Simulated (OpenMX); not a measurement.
# Si: single point with PBE

The system is Si.

```
Si
1.0
    -2.37137    2.37137    1.32927
     2.37137   -2.37137    1.32927
     2.37137    2.37137   -1.32927
Si
2
Cartesian
  0.0000 0.0000 1.3293
  2.3714 0.0000 0.6646
```

This isn't the form of Si at room conditions, which is diamond.

```json
{"Program": "OpenMX 3.8.5", "Task": "single point", "Functional": "PBE", "Potentials or basis": "OpenMX 2013 PBE set, Si7.0-s2p2d1, grid cutoff 300 Ry", "k mesh": "9 × 9 × 9", "Occupations": "fermi-dirac, width 0.05 eV", "Spin": "no spin polarisation"}
```

- Pressure: 4.4 GPa
- Band gap on the k mesh: none (metal or under the smearing width)

Levels at points of the mesh, in eV from the Fermi level:
```tsv
k point	band 2	band 3	band 4	band 5	band 6	band 7
(0.00, 0.00, 0.00)	-2.48	-2.48	-1.76	1.83	7.49	9.25
```

Run time: 45 s on 1 thread of AMD EPYC 7R43 64-Core Processor (Zen 3) (shared host), peak memory 0.31 GiB.

Caveat: the basis of atomic orbitals isn't converged, which shifts pressures, moduli and gaps.
